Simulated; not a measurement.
**Screening insulators for a gate stack**

Plane-wave DFT, PBE, scalar-relativistic PAW potentials, cutoff 420 eV, no spin-orbit coupling; no spin polarisation. Relaxed crystals; ε∞, Born charges and zone-centre modes by linear response, the static permittivity ε0 as ε∞ plus the sum over polar modes (harmonic, 0 K, means of the diagonal; stability checked at Γ only), gaps on the k mesh. A strong mode gives over 5 % of ε0 − ε∞.

| crystal | k mesh | gap (eV) | ε∞ | largest Born charge (e) | lowest strong polar mode (cm⁻¹) | ε0 |
| --- | --- | --- | --- | --- | --- | --- |
| CaF₂ (Fm-3m) | 8×8×8 | 7.14 | 2.26 | 2.36 | 228 | 8.7 |
| SiO₂ (P3_121) | 6×6×4 | 5.68 | 2.43 | 3.40 | 350 | 4.6 |
| YOF (R-3m) | 6×6×6 | 4.98 | 3.41 | 3.68 | 212 | 14.1 |
| MgO (Fm-3m) | 10×10×10 | 4.46 | 3.24 | 2.00 | 365 | 11.2 |

The lattice part ε0 − ε∞ is a sum over polar modes of terms that go as (mode charge)²/(Mω² V), with M the moving mass and V the cell volume. Mω² is the mode's spring constant, so weak springs, large Born charges and dense packing raise it. It is largest in YOF (R-3m) (10.7), which also has the lowest strong polar mode.

Q: How thick may each film be at an equivalent oxide thickness of 1 nm, and which holds back direct tunnelling best?

A: A film of permittivity κ = ε0 and thickness t has the capacitance of SiO₂ (κ = 3.9) of thickness t × 3.9/κ, so t = κ/3.9 nm: CaF₂ (Fm-3m) 2.2 nm, SiO₂ (P3_121) 1.2 nm, YOF (R-3m) 3.6 nm, MgO (Fm-3m) 2.9 nm. The tunnelling current falls as exp(−2t√(2m*Φ)/ħ), so at fixed capacitance the exponent goes as κ√(m*Φ). Band offsets and tunnelling masses weren't computed; with a barrier in proportion to the gap and equal masses the measure is κ√E_g: YOF (R-3m) 31, MgO (Fm-3m) 24, CaF₂ (Fm-3m) 23, SiO₂ (P3_121) 11. By it YOF (R-3m) leads, with the highest κ too. A real choice also needs offsets of over 1 eV to both bands of the channel, stability against it, and few traps; Kohn–Sham gaps are too small and ε∞ somewhat too large, and films are often amorphous or of another phase.

Cost: about 8.2 core-minutes for the runs cited, on AMD EPYC 7R43 (Zen 3), Intel Xeon 6975P-C (Granite Rapids), AMD EPYC 9R45 (Zen 5) and other processors (shared hosts).